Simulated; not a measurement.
Input and command of a calculation (plane waves; scalar-relativistic PAW potentials unless the input names others):

```yaml
crystal:
  lattice:
    - [4.5912476203, 0.0, 0.0]
    - [0.0, 4.5912476203, 0.0]
    - [0.0, 0.0, 2.9389940195]
  atoms:
    - { symbol: Ti, position: [0.0, 0.0, 0.0765568077] }
    - { symbol: Ti, position: [0.5, 0.5, 0.5] }
    - { symbol: O, position: [0.304438744, 0.304438744, 0.0] }
    - { symbol: O, position: [0.195561256, 0.804438744, 0.5] }
    - { symbol: O, position: [0.695561256, 0.695561256, 0.0] }
    - { symbol: O, position: [0.804438744, 0.195561256, 0.5] }
basis:
  ecutwfc: 420
kpoints:
  mp_grid: { grid: [6, 6, 10] }
hamiltonian:
  xc: pbesol
scf:
  occupations: { method: gaussian, width: 0.05 }
  max_iter: 3
output:
  forces: true
  eigenvalues: true
  stress: true
```

```bash
dft run input.yaml --threads 1 --pin off --max-ram 2560MiB --backend cpu --events-out ev --progress --plain --runs-dir out
```

Abridged log:
```
Pseudopotentials: kind: paw
Pseudopotential: Ti, paw, valence charge 12, recommended cutoff 420 eV (normal)
Pseudopotential: O, paw, valence charge 6, recommended cutoff 420 eV (normal)
Functional definition: PBEsol
Crystal: 6 atoms, lattice volume = 61.953 Å³
Basis set: ecut = 420 eV, 1185 PW (Γ), exchange–correlation on 64×64×40 points (8 copies of the dense FFT grid, shifted against one another)
Bands: 30, of which v1, the nominal top of the filled ones, is band 24 counted from 1 (23 counted from 0)
Symmetry: 4 space group operations
Space group: Cmm2 (ITA 35), of the structure as read, at distance tolerance 4.0e-5 Å
k-points: 78 of 360 (time reversal used)
Initial density: superposition of atomic densities (neutral atoms: chi_scale 0, normalization atom), corrected by the library's trained network
Initial wavefunctions: pseudopotential atomic-orbital guess
Functional: x = pbesol(κ = 0.804, μ = 0.12345679), c = pbesol(β = 0.046)
SCF iter   1: F=—  HF=-7199.557604 eV  |F-HF|=—  |Δ(HF+E_count)|=         —  Δρ=1.96e-2  dr2=2.02e-1  ethr=1.77e-3  ⟨swp⟩=4.0  Hψ=20465  notcnv=0
SCF iter   2: F=—  HF=-7199.523329 eV  |F-HF|=—  |Δ(HF+E_count)|=   3.43e-2  Δρ=9.03e-3  dr2=4.41e-2  ethr=4.21e-4  ⟨swp⟩=3.9  Hψ=14120  notcnv=0
SCF iter   3: F=—  HF=-7199.515359 eV  |F-HF|=—  |Δ(HF+E_count)|=   7.97e-3  Δρ=2.60e-3  dr2=3.20e-3  ethr=9.19e-5  ⟨swp⟩=3.1  Hψ=13708  notcnv=0
```

Question: What should be changed?

Answer: The fault is too few SCF iterations (scf.max_iter: not typed → 3, the first being the value of the sound run). Setting it back cures it. The log, from which this was withheld above, says: «Error: did not converge after 3 iterations: dr2 = 3.20e-3 (threshold 1.00e-7), under the density mixer `msr1`, which `scf.mixing.algorithm: auto` chose by the deck's other keys (type `scf.mixing.algorithm: msr1` to keep it); raise `scf.max_iter`, which need not help a stalled SCF, or adjust the mixing (`scf.mixing`) or, under a smearing, its width (`scf.occupations.width` …» The run stopped without converging. A reference run from the same start on usual settings converged with pressure 3.86 GPa, largest force 1.426 eV/Å, gap on the mesh 2.09 eV.

The run took 10 s on 1 thread of Intel(R) Xeon(R) Platinum 8488C (Sapphire Rapids) (shared host), peak memory 0.39 GiB.